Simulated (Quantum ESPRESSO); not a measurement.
AlP:

```
CELL_PARAMETERS angstrom
0.00000 2.72550 2.72550
2.72550 0.00000 2.72550
2.72550 2.72550 0.00000
ATOMIC_POSITIONS crystal
P 0.75000 0.75000 0.75000
Al 0.00000 0.00000 0.00000
```

```yaml
Program: Quantum ESPRESSO 7.5
Task: energy-loss spectrum
Functional: LDA
Potentials_or_basis: PseudoDojo 0.4.1 SR LDA stringent
Cutoff: 653 eV
Density_cutoff: 2612 eV
k_mesh: 6 × 6 × 6, shifted
Occupations: fermi-dirac, width 0.05 eV
Spin: no spin polarisation
Iterations: 400
Form_of_the_LDA_correlation: PW92
Mixing_beta: 0.5
Most_SCF_iterations: 120
SCF_threshold: 4e-10 Ry
```

The first run showed a gap, so the response started from a second, tighter run with fixed occupations.

Loss function by the Lanczos method: adiabatic TDDFT, q = (0.050, 0.000, 0.000) Å⁻¹, 400 iterations, broadening 0.41 eV, up to 40 eV.

**Question.** Where does the loss function peak?

**Answer.** The main peak lies at 17.0 eV with height 3.26.

Energy-loss function at q = [0.05, 0.0, 0.0] (Å⁻¹, cartesian):
```csv
energy (eV),loss
0.0,0.000
1.8,0.007
3.4,0.019
5.2,0.076
7.0,0.143
8.6,0.237
10.4,0.334
12.2,0.573
13.8,1.302
15.6,2.763
17.4,3.167
19.0,1.840
20.8,0.762
22.4,0.430
24.2,0.293
26.0,0.215
27.6,0.128
29.4,0.067
31.2,0.043
32.8,0.034
34.6,0.027
36.4,0.022
38.0,0.022
39.8,0.022
```

Spectra converge slowly with the k mesh, and this one (6 × 6 × 6) leaves small humps uncertain. From two thirds of the Lanczos chain to all of it the curve moves by up to 4 % of its peak.

The Quantum ESPRESSO run behind this (2 atoms in its input) needed 15 min on one thread of Intel Xeon Platinum 8259CL (Skylake/Cascade Lake). The host was shared with other jobs, which can slow a run.
